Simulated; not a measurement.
# SbAs (R3m): notebook

One crystal, SbAs, is run at these levels: RPBE+D4; tasks: single point, equation of state.

Everything below comes from runs of the program. Logs are shortened: lines on timing, memory, paths and dates and some standing lists are left out, and cuts for length are marked.

### 1 The crystal as given

It takes space group R3m (No. 160, trigonal). The conventional cell has a = 4.065 Å, b = 4.065 Å, c = 11.150 Å, α = 90.00°, β = 90.00°, γ = 120.00°. Around Sb (site symmetry 3m) lie 3 As at 2.73 Å. Around As (site symmetry 3m) lie 3 Sb at 2.73 Å.

The cell is a database's computed one.

### 2 Single point, RPBE+D4, 25.00 Å³/atom (volume scaled by 0.94)

input.yaml

```yaml
crystal:
  lattice:
    - [1.9912185168, 1.1496305467, 3.640724148]
    - [-1.9912185168, 1.1496305467, 3.640724148]
    - [0.0, -2.2992610934, 3.640724148]
  atoms:
    - { symbol: Sb, position: [0.77090159, 0.77090159, 0.77090159] }
    - { symbol: As, position: [0.22910041, 0.22910041, 0.22910041] }
hamiltonian:
  xc: rpbe
  pseudopotentials: { kind: paw }
  dispersion: d4
kpoints:
  mp_grid: { grid: [8, 8, 8] }
scf:
  occupations: { method: fermi_dirac, width: 0.05 }
output:
  forces: true
  stress: true
  eigenvalues: true
```

Potentials or basis: built-in PAW.

Started as:

```console
$ dft run input.yaml --threads 2 --pin off --max-ram 5120MiB --backend cpu --events-out ev --progress --plain --runs-dir out
```

Log:

```text
Warning: RAYON_NUM_THREADS=2 ignored (pool sized by the plan → 2); use --threads N
Engine: dft, x86_64-unknown-linux-gnu
Pseudopotentials: kind: paw
Pseudopotential: Sb, paw, valence charge 15, recommended cutoff 420 eV (normal), Sb.paw
Pseudopotential: As, paw, valence charge 15, recommended cutoff 420 eV (normal), As.paw
Functional definition: RPBE
  parameter kappa = 0.804
  parameter beta = 0.06672455060314922
  exchange = rpbe_x(kappa = kappa, mu = beta*pi^2/3)
  correlation = pbe_c(beta = beta)
Crystal: 2 atoms, lattice volume = 50.005 Å³
Basis set: ecut = 420 eV, 991 PW (Γ), exchange–correlation on 60×60×60 points (8 copies of the dense FFT grid, shifted against one another)
Bands: 19, of which v1, the nominal top of the filled ones, is band 15 counted from 1 (14 counted from 0)
Symmetry: 6 space group operations
Space group: R3m (ITA 160), of the structure as read, at distance tolerance 3.7e-5 Å
k-points: 65 of 512 (time reversal used)
Non-local potential: Sb, projectors of the file, l = 0: 2, l = 1: 2, l = 2: 2, l = 3: 2
Non-local potential: As, projectors of the file, l = 0: 2, l = 1: 2, l = 2: 3, l = 3: 1
PAW form: soft (Blöchl's): semilocal exchange-correlation on the pseudo side does not see the compensation charge
PAW frozen core: Sb, regenerated for the run's functional, and the local potential with it (the file was generated under x = pbe(κ = 0.804, μ = 0.2195149727645171), c = pbe(β = 0.06672455060314922))
PAW frozen core: As, regenerated for the run's functional, and the local potential with it (the file was generated under x = pbe(κ = 0.804, μ = 0.2195149727645171), c = pbe(β = 0.06672455060314922))
PAW one-centre angular grid: Sb, 590 points (default); XC on 64 Gauss nodes
PAW one-centre angular grid: As, 590 points (default); XC on 64 Gauss nodes
Initial density: superposition of atomic densities (neutral atoms: chi_scale 0, normalization atom), corrected by the library's trained network
Initial wavefunctions: pseudopotential atomic-orbital guess
Functional: x = rpbe, c = pbe(β = 0.06672455060314922)
SCF iter   1: F=—  HF=-11356.971770 eV  |F-HF|=—  |Δ(HF+E_count)|=         —  Δρ=3.20e-3  dr2=4.38e-3  ethr=1.77e-3  ⟨swp⟩=6.0  Hψ=6228  notcnv=0
preconditioner: auto → none  [insulator: Δε(μ)=0.156 eV  Ē_g=9.574 eV  σ=0.050 eV  W_gap=0.63  n_scr=14 (ndim 8)  ℏωp=16.6 eV  f_vac=0.004  D(μ)=0.29/eV (n_scr^D=0)  ε∞_Penn≈4.0]
SCF iter   2: F=—  HF=-11356.970410 eV  |F-HF|=—  |Δ(HF+E_count)|=   1.36e-3  Δρ=1.02e-3  dr2=4.63e-4  ethr=1.46e-5  ⟨swp⟩=2.2  Hψ=2586  notcnv=0
SCF iter   3: F=—  HF=-11356.970502 eV  |F-HF|=—  |Δ(HF+E_count)|=   9.15e-5  Δρ=4.40e-4  dr2=7.29e-5  ethr=1.54e-6  ⟨swp⟩=2.6  Hψ=1763  notcnv=0
SCF iter   4: F=—  HF=-11356.970547 eV  |F-HF|=—  |Δ(HF+E_count)|=   4.56e-5  Δρ=7.48e-5  dr2=1.74e-6  ethr=2.43e-7  ⟨swp⟩=2.0  Hψ=1562  notcnv=0
SCF iter   5: F=—  HF=-11356.970549 eV  |F-HF|=—  |Δ(HF+E_count)|=   1.86e-6  Δρ=2.28e-5  dr2=1.64e-7  ethr=5.80e-9  ⟨swp⟩=2.0  Hψ=1896  notcnv=0
SCF iter   6: F=-11356.970549 eV  HF=-11356.970549 eV  |F-HF|=4.48e-9  |Δ(HF+E_count)|=   2.98e-7  Δρ=4.88e-6  dr2=9.54e-9  ethr=3.33e-10  ⟨swp⟩=6.0  Hψ=5415  notcnv=0
SCF 1 converged in 6 iterations: F = -11356.970549 eV  dr2 = 9.54e-9
SCF converged after 6 iterations
Free energy (F): -11356.970549 eV
Harris-Foulkes:  -11356.970549 eV  (|F-HF|=4.48e-9)
Internal energy: -11356.968078 eV  (E = F + TS)
E sigma→0 (E₀):  -11356.969314 eV
Entropy (-TS):   -0.002471 eV (-1.236 meV/atom)
Fermi energy:    11.199259 eV
--- Per-component energies (eV) ---
  E_band       = -386.404905
  E_kinetic    = 310.322591
  E_local      = -3250.602592  (includes V_loc(G=0)·N_el)
  E_nonlocal   = -310.426717
  E_hartree    = 1649.636734
  E_xc         = -218.464449
  E_vxc        = -175.945749  (∫ρ·V_xc dr)
  E_paw        = -6424.093687  (= ΣΔE_a)
  E_vpaw       = -259.025645  (= ΣTr[D̂ρ^β])
  E_aug_tail   = 0.000006  (compensation charges beyond the density's cutoff)
  E_ewald      = -3111.206543
  E_disp       = -1.889444  (pairwise vdW)
  E_core_change = -0.243976  (= ΣΔE_core)
  E_smearing   = -0.002471  (= −TS)
  E_closure    = -0.000000  (closes the sum)
  Σ components = -11356.970549   (vs F -11356.970549, Δ=0.00e0)
--- Forces (eV/Å), atoms counted from 1 ---
  atom   1  Sb    -0.00000000    -0.00000000    -0.66374496
  atom   2  As     0.00000000     0.00000000     0.66376305
  max |Σ_I F_I| component: 1.81e-5 eV/Å
--- Stress (GPa, compression-positive) ---
        1.491697      -0.000000       0.000000
        0.000000       1.491697      -0.000000
        0.000000      -0.000000      -0.424356
  P = ⅓ Tr σ = 0.8530 GPa (8.530 kbar)
--- Band table (eV; the first three rows and the last of 65) ---
  k-point 0: bands = ["-25.0447", "-25.0447", "-25.0297", "-25.0297", "-25.0223", "-18.5662", "-18.5662", "-18.5295", "-18.5295", "-18.5219", "-3.0968", "5.8131", "8.5437", "9.0462", "9.0462", "12.9072", "13.9700", "13.9700", "17.0582"]
  k-point 1: bands = ["-25.0446", "-25.0444", "-25.0297", "-25.0297", "-25.0222", "-18.5666", "-18.5645", "-18.5302", "-18.5300", "-18.5208", "-2.9048", "5.0762", "8.5849", "8.9427", "9.1716", "13.0277", "13.5485", "13.6811", "16.2019"]
  k-point 2: bands = ["-25.0444", "-25.0439", "-25.0296", "-25.0296", "-25.0218", "-18.5679", "-18.5606", "-18.5318", "-18.5312", "-18.5179", "-2.3399", "3.5232", "8.4640", "8.7287", "9.6486", "12.3261", "12.7536", "12.9487", "16.4716"]
  k-point 64: bands = ["-25.0445", "-25.0445", "-25.0291", "-25.0291", "-25.0220", "-18.5679", "-18.5679", "-18.5273", "-18.5273", "-18.5198", "-1.7728", "1.5457", "9.3778", "9.3778", "10.5435", "11.6526", "11.6526", "12.7204", "18.3394"]
```

Run time: 2.1 s. Hardware: 2 threads of Intel Xeon at 2.60GHz (Ice Lake), shared host; peak memory 0.45 GiB.

What came out:

| Property | Result |
| --- | --- |
| Free energy | -11356.9705 eV |
| Pressure | 0.9 GPa |
| Largest force | 0.664 eV/Å |
| Band gap on the k mesh | none (metal or under the smearing width) |

Caveat: pairwise dispersion overbinds metals, which lowers pressure and volume; the PAW data sets come from PBE, with cores solved anew for the run's functional, which leaves a small shift of forces and pressure.

### 3 Single point, RPBE+D4, 25.53 Å³/atom (volume scaled by 0.96)

Changes to input.yaml since step 2:

```diff
@@ -2,5 +2,5 @@
   lattice:
-    - [1.9912185168, 1.1496305467, 3.640724148]
-    - [-1.9912185168, 1.1496305467, 3.640724148]
-    - [0.0, -2.2992610934, 3.640724148]
+    - [2.0052416444, 1.1577268032, 3.6663638952]
+    - [-2.0052416444, 1.1577268032, 3.6663638952]
+    - [0.0, -2.3154536064, 3.6663638952]
   atoms:
```

Potentials or basis: built-in PAW.

Started as:

```console
$ dft run input.yaml --threads 2 --pin off --max-ram 5120MiB --backend cpu --events-out ev --progress --plain --runs-dir out
```

Wall time 2.3 s (2 threads of Intel Xeon at 2.60GHz (Ice Lake), shared host); peak memory 0.45 GiB.

The run converged. Its results:

```
Free energy            : -11356.9713 eV
Pressure               : -0.6 GPa
Largest force          : 0.514 eV/Å
Band gap on the k mesh : none (metal or under the smearing width)
```

Caveat: pairwise dispersion overbinds metals, which lowers pressure and volume; the PAW data sets come from PBE, with cores solved anew for the run's functional, which leaves a small shift of forces and pressure.

### 4 Single point, RPBE+D4, 26.07 Å³/atom (volume scaled by 0.98)

Changes to input.yaml since step 3:

```diff
@@ -2,5 +2,5 @@
   lattice:
-    - [2.0052416444, 1.1577268032, 3.6663638952]
-    - [-2.0052416444, 1.1577268032, 3.6663638952]
-    - [0.0, -2.3154536064, 3.6663638952]
+    - [2.0190713342, 1.1657113783, 3.6916499625]
+    - [-2.0190713342, 1.1657113783, 3.6916499625]
+    - [0.0, -2.3314227566, 3.6916499625]
   atoms:
@@ -20 +20,5 @@
   eigenvalues: true
+  write_density: true
+  write_potential: true
+  elf: true
+  volumetric_format: npy
```

Started as:

```console
$ dft run input.yaml --threads 2 --pin off --max-ram 5120MiB --backend cpu --events-out ev --progress --plain --runs-dir out
```

It took 3 s on 2 threads of Intel Xeon at 2.60GHz (Ice Lake), shared host; peak memory 0.43 GiB.

Results (log left out):

```yaml
Free_energy: -11356.9629 eV
Pressure: -1.9 GPa
Largest_force: 0.377 eV/Å
Band_gap_on_the_k_mesh: none (metal or under the smearing width)
```

Caveat: pairwise dispersion overbinds metals, which lowers pressure and volume; the PAW data sets come from PBE, with cores solved anew for the run's functional, which leaves a small shift of forces and pressure.

### 5 Single point, RPBE+D4, 26.60 Å³/atom

input.yaml

```yaml
crystal:
  lattice:
    - [2.0327141219, 1.1735880455, 3.7165943]
    - [-2.0327141219, 1.1735880455, 3.7165943]
    - [0.0, -2.3471760909, 3.7165943]
  atoms:
    - { symbol: Sb, position: [0.77090159, 0.77090159, 0.77090159] }
    - { symbol: As, position: [0.22910041, 0.22910041, 0.22910041] }
hamiltonian:
  xc: rpbe
  pseudopotentials: { kind: paw }
  dispersion: d4
kpoints:
  mp_grid: { grid: [8, 8, 8] }
scf:
  occupations: { method: fermi_dirac, width: 0.05 }
output:
  forces: true
  stress: true
  eigenvalues: true
```

Started as:

```console
$ dft run input.yaml --threads 2 --pin off --max-ram 5120MiB --backend cpu --events-out ev --progress --plain --runs-dir out
```

It took 2.5 s on 2 threads of Intel Xeon at 2.60GHz (Ice Lake), shared host; peak memory 0.46 GiB.

The run converged. Its results:

```
Free energy            : -11356.9462 eV
Pressure               : -3.1 GPa
Largest force          : 0.250 eV/Å
Band gap on the k mesh : none (metal or under the smearing width)
```

Caveat: pairwise dispersion overbinds metals, which lowers pressure and volume; the PAW data sets come from PBE, with cores solved anew for the run's functional, which leaves a small shift of forces and pressure.

### 6 Single point, RPBE+D4, 27.13 Å³/atom (volume scaled by 1.02)

Changes to input.yaml since step 5:

```diff
@@ -2,5 +2,5 @@
   lattice:
-    - [2.0327141219, 1.1735880455, 3.7165943]
-    - [-2.0327141219, 1.1735880455, 3.7165943]
-    - [0.0, -2.3471760909, 3.7165943]
+    - [2.0461761971, 1.1813603783, 3.7412082246]
+    - [-2.0461761971, 1.1813603783, 3.7412082246]
+    - [0.0, -2.3627207564, 3.7412082246]
   atoms:
```

Potentials or basis: built-in PAW.

Started as:

```console
$ dft run input.yaml --threads 2 --pin off --max-ram 5120MiB --backend cpu --events-out ev --progress --plain --runs-dir out
```

Run time: 2.5 s. Hardware: 2 threads of Intel Xeon at 2.60GHz (Ice Lake), shared host; peak memory 0.46 GiB.

The run converged. Its results:

```yaml
Free_energy: -11356.9222 eV
Pressure: -4.1 GPa
Largest_force: 0.132 eV/Å
Band_gap_on_the_k_mesh: none (metal or under the smearing width)
```

Caveat: pairwise dispersion overbinds metals, which lowers pressure and volume; the PAW data sets come from PBE, with cores solved anew for the run's functional, which leaves a small shift of forces and pressure.

### 7 Single point, RPBE+D4, 27.66 Å³/atom (volume scaled by 1.04)

Changes to input.yaml since step 6:

```diff
@@ -2,5 +2,5 @@
   lattice:
-    - [2.0461761971, 1.1813603783, 3.7412082246]
-    - [-2.0461761971, 1.1813603783, 3.7412082246]
-    - [0.0, -2.3627207564, 3.7412082246]
+    - [2.0594634279, 1.1890317645, 3.7655024652]
+    - [-2.0594634279, 1.1890317645, 3.7655024652]
+    - [0.0, -2.3780635289, 3.7655024652]
   atoms:
```

Started as:

```console
$ dft run input.yaml --threads 2 --pin off --max-ram 5120MiB --backend cpu --events-out ev --progress --plain --runs-dir out
```

Run time: 2.5 s. Hardware: 2 threads of Intel Xeon at 2.60GHz (Ice Lake), shared host; peak memory 0.46 GiB.

The run converged. Its results:

```
Free energy            : -11356.8916 eV
Pressure               : -5.1 GPa
Largest force          : 0.022 eV/Å
Band gap on the k mesh : none (metal or under the smearing width)
```

Caveat: pairwise dispersion overbinds metals, which lowers pressure and volume; the PAW data sets come from PBE, with cores solved anew for the run's functional, which leaves a small shift of forces and pressure.

### 8 Single point, RPBE+D4, 28.19 Å³/atom (volume scaled by 1.06)

Changes to input.yaml since step 7:

```diff
@@ -2,5 +2,5 @@
   lattice:
-    - [2.0594634279, 1.1890317645, 3.7655024652]
-    - [-2.0594634279, 1.1890317645, 3.7655024652]
-    - [0.0, -2.3780635289, 3.7655024652]
+    - [2.072581383, 1.1966054194, 3.789487204]
+    - [-2.072581383, 1.1966054194, 3.789487204]
+    - [0.0, -2.3932108388, 3.789487204]
   atoms:
@@ -20 +20,5 @@
   eigenvalues: true
+  write_density: true
+  write_potential: true
+  elf: true
+  volumetric_format: npy
```

Started as:

```console
$ dft run input.yaml --threads 2 --pin off --max-ram 5120MiB --backend cpu --events-out ev --progress --plain --runs-dir out
```

Run time: 3.1 s. Hardware: 2 threads of Intel Xeon at 2.60GHz (Ice Lake), shared host; peak memory 0.46 GiB.

Results (log left out):

```
Free energy            : -11356.8552 eV
Pressure               : -5.9 GPa
Largest force          : 0.081 eV/Å
Band gap on the k mesh : none (metal or under the smearing width)
```

Caveat: pairwise dispersion overbinds metals, which lowers pressure and volume; the PAW data sets come from PBE, with cores solved anew for the run's functional, which leaves a small shift of forces and pressure.

### 9 Equation of state, RPBE+D4

Potentials or basis: built-in PAW.

No new run: the results of the series are fitted here.

What came out:

- Equilibrium volume: 25.31 Å³/atom
- Bulk modulus at fixed shape and positions: 69 GPa
- Pressure derivative of the bulk modulus: 4.3

Energy against volume, from the lowest point:
```
volume (Å³/atom)  energy (meV/atom)
          25.003               0.37
          25.535               0.00
          26.067               4.22
          26.599              12.54
          27.131              24.55
          27.663              39.84
          28.194              58.06
```

Caveat: the potentials were made for another functional, which shifts forces and pressure; the cell was scaled at fixed shape and fractional positions, which overstates the stiffness of a crystal with free parameters, most of all of layers and chains. The run has no spin-orbit coupling, so splittings on Sb are missing.
